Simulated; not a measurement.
## BaLiF3 from BaF2 and LiF: a reaction energy, step by step

With the Python package of the program (0.2.0).

The cells in order, each with its output:

In [1]:
```python
from collections import Counter
import warnings

import dft as az
import numpy as np
from pymatgen.analysis.reaction_calculator import ComputedReaction
from pymatgen.entries.computed_entries import ComputedEntry
```

In [2]:
```python
params = {
    "cutoff": 420,
    "xc": "LDA",
    "tolerance": 1e-07,
    "extra_bands": 16,
    "k_spacing": 0.34,
    "occupations": "fixed",
}


def compute(name, crystal):
    calc = (
        crystal.calculation()
        .basis(params["cutoff"], xc_grid=3)
        .functional(params["xc"])
        .scf(tolerance=params["tolerance"], extra_bands=params["extra_bands"])
        .kpoints(spacing=params["k_spacing"])  # the mesh must be finer for metals
        .occupations(params["occupations"])  # whole-number filling, right only where there is a gap
        .stress()
    )
    calc = calc.relax(force_tolerance=0.01, max_steps=60, cell=True)
    return calc.run()


def counts(outcome):
    return Counter(site.symbol for site in outcome.lattice.sites)
```

In [3]:
```python
def volume_per_atom(outcome):
    return abs(np.linalg.det(outcome.lattice.cell_ang)) / len(outcome.lattice.sites)
```

In [4]:
```python
warnings.simplefilter("ignore", az.DeckWarning)
```

In [5]:
```python
phases = {}
balif3_pm_3m = (
    az.Lattice.cubic(3.98858164)
    .space_group(221)
    .atom("Ba", (0.0, 0.0, 0.0))
    .atom("Li", (0.5, 0.5, 0.5))
    .atom("F", (0.0, 0.5, 0.5))
)
phases["BaLiF3 Pm-3m"] = balif3_pm_3m
baf2_fm_3m = (
    az.Lattice.from_parameters(4.384133, 4.384133, 4.384133, alpha=60.0, beta=60.0, gamma=60.0)
    .atom("Ba", (0.0, 0.0, 0.0))
    .atom("F", (0.25, 0.25, 0.25))
    .atom("F", (0.75, 0.75, 0.75))
)
phases["BaF2 Fm-3m"] = baf2_fm_3m
lif_fm_3m = (
    az.Lattice.from_parameters(2.848226, 2.848226, 2.848226, alpha=60.0, beta=60.0, gamma=60.0)
    .atom("Li", (0.0, 0.0, 0.0))
    .atom("F", (0.5, 0.5, 0.5))
)
phases["LiF Fm-3m"] = lif_fm_3m
```

In [6]:
```python
done = {name: compute(name, crystal) for name, crystal in phases.items()}
```

In [7]:
```python
entry = {name: ComputedEntry(dict(counts(o)), o.report["free_energy_ev"]) for name, o in done.items()}
reaction = ComputedReaction([entry["BaF2 Fm-3m"], entry["LiF Fm-3m"]], [entry["BaLiF3 Pm-3m"]])
reaction.normalize_to(entry["BaLiF3 Pm-3m"].composition.reduced_composition)
print(reaction)
print("energy per formula unit of the product:", round(reaction.calculated_reaction_energy, 4), "eV")
for name, o in done.items():
    print(f"  {name:18s} {volume_per_atom(o):7.3f} A^3/atom")
```
```text
BaF2 + LiF -> BaLiF3
energy per formula unit of the product: -0.131 eV
  BaLiF3 Pm-3m        11.754 A^3/atom
  BaF2 Fm-3m          18.410 A^3/atom
  LiF Fm-3m            7.466 A^3/atom
```

Notes:
- These settings explore the input space; cutoff and mesh may be short of convergence.
- The program warned that this SCF threshold is loose for forces or stresses.
- The cells come from databases of deposited and of computed structures, and not all need be stable phases.
- The reactants and the product are the structures named, not necessarily the lowest of each compound, so sign and change of volume hang on that choice. A semilocal functional's error on such energies is often 0.05 to 0.1 eV an atom, and 0.1 to 0.3 eV against gases such as O2 or F2.
- The script silences the warnings on its input, which a real study should read.
- It ran for 18 s on 1 thread of Arm Neoverse V1, with other jobs on the host, peak memory 0.52 GiB.
